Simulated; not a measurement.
Space group P6_3/mmc (No. 194). a = 3.277 Å, b = 3.277 Å, c = 12.740 Å, α = 90.00°, β = 90.00°, γ = 120.00°
```
atom site symmetry x y z
  Mo    2d      -6m2  0.6667  0.3333  0.2500
  Se    4f       3m.  0.3333  0.6667  0.3815
```

Equation of state of this MoSe$_{2}$ structure (not necessarily the ground state), with shape and atoms relaxed at each volume where symmetry leaves them free. Level of theory: DFT PBE+D3(BJ), scalar-relativistic, plane waves, PAW.

Plane waves to 420 eV, a k mesh through Γ of 12×12×2 on the computed 6-atom cell and Gaussian smearing (0.02 eV); no spin polarisation.

```
V (Å³/atom) E − E(largest V) (meV/atom) P (GPa) gap on mesh (eV)
     17.373                        45.73    10.57              0.34
     17.966                        13.74     6.87              0.46
     18.558                        -6.01     3.93              0.56
     19.150                       -16.16     1.66              0.67
     19.742                       -19.05     0.00              0.78
     20.335                       -16.67    -1.16              0.88
     20.927                       -10.82    -1.93              0.98
     21.717                         0.00    -2.36              1.12
```

Question: Fit a third-order Birch–Murnaghan equation to E(V).

Answer: V0 = 19.75 Å³/atom, B0 = 45 GPa, B0' = 10.5. B0' is unusual or poorly fixed by this range.

Wall times with 6 atoms in the input, where recorded: PBE+D3(BJ) cell relaxation, 24 s on one thread of Intel Xeon Platinum 8259CL (Skylake/Cascade Lake); PBE+D3(BJ) fixed-volume relaxation (7 runs), 69 s to 2 min each on one thread of Intel Xeon at 2.7 GHz. This isn't a like-for-like benchmark. The hosts were shared, so the times are rough. The program was a development build.
